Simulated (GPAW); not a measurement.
The system is Al.

```
Al
1.0
     0.00000    2.02481    2.02481
     2.02481    0.00000    2.02481
     2.02481    2.02481    0.00000
Al
1
Direct
  0.00000 0.00000 0.00000
```

```yaml
Program: GPAW 26.7.0
Task: relaxation of cell and atoms
Functional: BLYP
Dispersion: D3(BJ)
Potentials_or_basis: PAW data sets generated in the run's folder for this functional
Cutoff: 600 eV
Basis: pw
k_mesh: 11 × 11 × 11
Occupations: fermi-dirac, width 0.05 eV
Spin: no spin polarisation
```

At the start: pressure -4.7 GPa; volume 16.60 Å³/atom.

Problem. Where does the relaxation end?

Solution. Over 8 steps the energy falls by 17.0 meV/atom and the volume is 15.47 Å³/atom (-6.8 %); space group Fm-3m (No. 225, to 0.05 Å).

Step by step:
| step | energy change (eV) | largest force (eV/Å) | pressure (GPa) | volume (Å³) |
| --- | --- | --- | --- | --- |
| 1 | 0.0000 | 0.0000 | -4.70 | 16.60 |
| 2 | -0.0064 | 0.0000 | -3.83 | 16.36 |
| 3 | -0.0143 | 0.0000 | -2.07 | 15.94 |
| 4 | -0.0169 | 0.0000 | 0.44 | 15.43 |
| 5 | -0.0169 | 0.0000 | 0.42 | 15.43 |
| 6 | -0.0170 | 0.0000 | 0.37 | 15.44 |
| 7 | -0.0170 | 0.0000 | 0.29 | 15.45 |
| 8 | -0.0170 | 0.0000 | 0.20 | 15.47 |

Final structure:
```xyz
1
Lattice="0.0000 1.9777 1.9777 1.9777 0.0000 1.9777 1.9777 1.9777 0.0000" Properties=species:S:1:pos:R:3 pbc="T T T"
Al    0.0000    0.0000    0.0000
```

The cell as given is a measured one (16.60 Å³/atom); BLYP+D3(BJ) puts the equilibrium volume -6.8 % from it, thermal expansion not counted.

Caveat: the real-space grid changes only in steps as the cell moves; pairwise dispersion overbinds metals, which lowers pressure and volume.

The BLYP+D3(BJ) cell relaxation behind this needed 29 s of wall time on one thread of Arm Neoverse V1. The host was shared with other jobs, which can slow a run.
